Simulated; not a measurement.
Method: DFT PBE, scalar-relativistic, plane waves, PAW. Settings: cutoff 420 eV, Γ-centred meshes spaced at most about 0.3 Å⁻¹, and about 0.25 Å⁻¹ or finer for metals (2π included), Gaussian smearing. No spin polarisation.

These are static total energies at zero pressure.

Two forms of GeSbTe3 were relaxed alike.

A.

```yaml
crystal:
  lattice:
    - [4.18471, 0.00000, 0.00000]
    - [0.00000, 4.18471, 0.00000]
    - [0.00000, 0.00000, 9.20161]
  atoms:
    - { symbol: Ge, position: [0.00000, 0.00000, 0.00000] }
    - { symbol: Sb, position: [0.50000, 0.50000, 0.50000] }
    - { symbol: Te, position: [0.50000, 0.50000, 0.16245] }
    - { symbol: Te, position: [0.50000, 0.50000, 0.83755] }
    - { symbol: Te, position: [0.00000, 0.00000, 0.50000] }
```

B.

```yaml
crystal:
  lattice:
    - [4.11525, 0.00000, 0.00000]
    - [0.00000, 4.11525, 0.00000]
    - [0.00000, 0.00000, 9.11673]
  atoms:
    - { symbol: Ge, position: [0.00000, 0.00000, 0.00000] }
    - { symbol: Sb, position: [0.50000, 0.50000, 0.00000] }
    - { symbol: Te, position: [0.50000, 0.50000, 0.32726] }
    - { symbol: Te, position: [0.50000, 0.50000, 0.67273] }
    - { symbol: Te, position: [0.00000, 0.00000, 0.50000] }
```

Question: Which arrangement of the elements on these sites is preferred, and by what margin?

Answer: A is lower, by 199 meV/atom. The two share one framework of sites and differ in which element sits where. A has space group P4/mmm (No. 123), 32.2 Å³/atom and no gap on its mesh; B has space group P4/mmm (No. 123), 30.9 Å³/atom and no gap. Counting all near atoms (for each partner element, those within 1.25 times its shortest distance or 1.15 times the sum of covalent radii, where it is the nearest in units of that sum or under 1.3; a plus sign parts groups by distance over the sum of covalent radii; the shortest distance is added where it exceeds 1.18 times the sum of covalent radii; a slash parts the counts of unlike sites), A has Ge 8 from 3.3 Å, Sb 6, Te 4/2+4 and B has Ge 4, Sb 6, Te 6/8+4 from 3.3 Å. A holds Te–Te pairs (shortest 2.99 Å); in B the shortest Te–Te distance is 3.15 Å, near bonding range too. The lower one is the more open, so pressure narrows the difference. Even the lower one lies +0.17 eV/atom against the reference forms of the elements (uncorrected), so neither is stable at this level. Both come from invented guesses. The lowest form computed isn't among them: it has Ge and Sb ordered on tetradymite sites, space group R3m (No. 160), 31.1 Å³/atom, is reached from a Materials Project cell and lies 235 meV/atom below the best shown.

These runs have no spin–orbit coupling, which can matter for Sb and Te. In P4/mmm at 32.2 Å³/atom, P4/mmm at 30.9 Å³/atom an odd number of electrons in the primitive cell allows no gap without spin; a larger cell or a magnetic state could open one.
